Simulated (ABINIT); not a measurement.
BiTe3:

```
Bi Te
1.0
     2.15840    1.24615    8.29153
    -2.15840    1.24615    8.29153
     0.00000   -2.49230    8.29153
Bi Te
1 3
Cartesian
  0.0000 0.0000 15.1097
  0.0000 0.0000 4.8461
  0.0000 0.0000 0.5652
  0.0000 0.0000 19.3157
```

The cell comes from a database or a generator and needn't be the stable form of this composition.

```yaml
Program: ABINIT 10.8.3 (patched build)
Task: relaxation of cell and atoms
Functional: LDA
Potentials_or_basis: JTH PAW LDA v2.0
Cutoff: 816 eV
k_mesh: 5 × 5 × 5
Occupations: fermi-dirac, width 0.05 eV
Spin: no spin polarisation
```

At the start: pressure -3.7 GPa; volume 33.45 Å³/atom.

Question: Where does the relaxation end?

Answer: Over 8 steps the energy falls by 30.3 meV/atom and the volume is 30.97 Å³/atom (-7.4 %); space group R3m (No. 160, to 0.05 Å).

Step by step:
```tsv
step	energy change (eV)	largest force (eV/Å)	pressure (GPa)	volume (Å³)
1	0.0000	0.0938	-3.69	133.81
2	-0.0330	0.0733	-3.21	132.31
3	-0.1179	0.0879	0.45	123.33
4	-0.1195	0.0639	-0.08	124.40
5	-0.1196	0.0610	-0.05	124.32
6	-0.1208	0.0087	0.12	123.77
7	-0.1211	0.0157	0.07	123.78
8	-0.1212	0.0255	0.00	123.88
```

Final structure:
```
Bi Te
1.0
     2.10118    1.21312    8.09989
    -2.10118    1.21312    8.09989
     0.00000   -2.42623    8.09989
Bi Te
1 3
Direct
  0.60722 0.60722 0.60722
  0.19458 0.19458 0.19458
  0.02318 0.02318 0.02318
  0.77652 0.77652 0.77652
```

Cost: the LDA cell relaxation behind this (4 atoms in its input) took 18 min on 4 MPI ranks of Intel Xeon Platinum 8488C (Sapphire Rapids). Command: `mpirun --bind-to none -np 4 abinit run.abi > log 2>&1`. The host was shared with other jobs, which can slow a run.
